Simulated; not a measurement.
# KRuO4, a database entry at a rescaled volume

```
CELL_PARAMETERS angstrom
-2.81459 2.81459 6.51888
2.81459 -2.81459 6.51888
2.81459 2.81459 -6.51888
ATOMIC_POSITIONS crystal
Ru 0.00000 0.00000 0.00000
Ru 0.75000 0.25000 0.50000
K 0.50000 0.50000 0.00000
K 0.25000 0.75000 0.50000
O 0.19000 0.31700 0.36100
O 0.06700 0.20600 0.62700
O 0.95600 0.82900 0.63900
O 0.57900 0.44000 0.37300
O 0.56000 0.93300 0.13900
O 0.68300 0.04400 0.87300
O 0.79400 0.42100 0.86100
O 0.17100 0.81000 0.12700
```

Level: LDA, no spin polarisation; 420 eV; 6×6×6 Γ-centred mesh; fermi-dirac occupations (width 0.0513 eV); the program, fixed geometry.

Task: Is the cell too large or too small?

Result: The pressure is -13.0 GPa (compression positive), so with the atoms held at these fractions the cell would first shrink; the forces are large, so a full relaxation may end otherwise. The principal stresses -14.1, -14.1, -10.8 GPa differ, so its shape would change too.

Task: Where is the largest force?

Result: The largest is on O8 (and as large on other atoms): 2.87 eV/Å, components (-1.08, 2.32, -1.31). It makes 5° with the line to a nearest neighbour, Ru2 at 1.80 Å, pointing towards it.

Task: What is the formation energy?

Result: -1.21 eV an atom against the elements' usual phases (free molecules for gases, crystals otherwise, with no correction for O₂ or N₂), so it is bound against them; other compounds may still compete. Relaxing would lower it.

Task: Is there a gap?

Result: It is a metal, with about 13 states/eV a cell as the mean within 0.25 eV of the Fermi level, mostly O p (58 %) and Ru d (39 %).

Task: How is the charge shared?

Result: Bader charges in e: K +0.87, Ru +2.02, O -0.72. In the mean Ru gives up most and O takes most.

Task: Describe some of the short contacts.

Result: Ru–O at 1.80 Å: least valence density 1.43 e/Å³ and ELF 0.41 there. K–O at 2.76 Å: least valence density 0.10 e/Å³ and ELF 0.04 there. These are pseudo-fields; inside the PAW spheres they differ from the all-electron ones.

Origin: a database entry at a rescaled volume. Caveats: many states at the Fermi level without spin polarisation, so a magnetic state may lie lower; the Fermi level lies in a narrow band between gaps, which spin or distortion may split; correlation that this level lacks may open a gap in such a compound; forces this large suggest misplaced atoms in the database entry; atoms or cell far from equilibrium.

The run behind this (12 atoms in its input) took 3.7 min (wall time) on one thread (processor not recorded). Launch command: `dft run input.yaml --threads 1 --pin off --max-ram 2560MiB --backend cpu --events-out ev --progress --plain --runs-dir out`. The program was a development build.
